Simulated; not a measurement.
## BPO4 (I-4)

Theory: DFT r2SCAN, scalar-relativistic, plane waves, PAW.

Plane waves to 500 eV, a k mesh through Γ of 8×8×8 on the computed 6-atom cell and Gaussian smearing (0.02 eV); no spin polarisation.

The structure is relaxed at this level of theory with its symmetry kept. Whether it is the stable form of this composition wasn't checked.

Space group I-4 (No. 82). a = 4.352 Å, b = 4.352 Å, c = 6.660 Å, α = 90.00°, β = 90.00°, γ = 90.00°
```csv
atom,site,symmetry,x,y,z
B,2c,-4..,0.0000,0.5000,0.2500
P,2a,-4..,0.0000,0.0000,0.0000
O,8g,1,0.1386,0.2586,0.1269
```

```
Space group                                                                                                                                 : I-4 (No. 82)
Volume per atom                                                                                                                             : 10.51 Å³
Formation energy from the elements' standard states (uncorrected)                                                                           : -2.480 eV/atom
Generalised Kohn–Sham band gap                                                                                                              : 8.26 eV, indirect from M to Γ
Löwdin character of the top 1 eV of the valence band                                                                                        : O 2p 96 %
Löwdin character of the lowest 1 eV of the conduction band                                                                                  : P 3s 25 %, O 2s 20 %, B 2s 15 %, B 2p 9 %, unprojected 19 %
Electron masses at the edge by Cartesian direction of the standard setting (m_e; degenerate bands sorted by energy; no spin-orbit coupling) : x: 0.55; y: 0.55; z: 0.56
Hole masses at the edge by Cartesian direction of the standard setting (m_e; degenerate bands sorted by energy; no spin-orbit coupling)     : x: 4.2, 2.9; y: 4.2, 2.9; z: 4.1, 4.1
Bulk modulus                                                                                                                                : 60 GPa
Its pressure derivative                                                                                                                     : 3.2
Electronic dielectric constant xx, yy, zz of the standard setting (independent particles)                                                   : 2.6, 2.6, 2.6
Bader charges (e)                                                                                                                           : B (1 in the cell) 2.47, P (1 in the cell) 3.93, O (4 in the cell) -1.60
```

Run times: 14 of the runs behind this (inputs of 4 to 12 atoms) needed 1.6 s to 4.4 min of wall time each (median 99 s), on 1 to 8 threads of Arm Neoverse V2 (where recorded). For example: r2SCAN cell relaxation, 68 s on 2 threads; r2SCAN single point, 99 s on 2 threads; r2SCAN fixed-volume relaxation (7 runs), 95 s to 1.9 min each on 2 threads. Launch command of the longest: `dft run input.yaml --threads 2 --pin off --max-ram 5120MiB --backend cpu --events-out ev --progress --plain --runs-dir out`. Each time covers all that its run computed. Some hosts were shared, so the times are rough. The program was a development build.
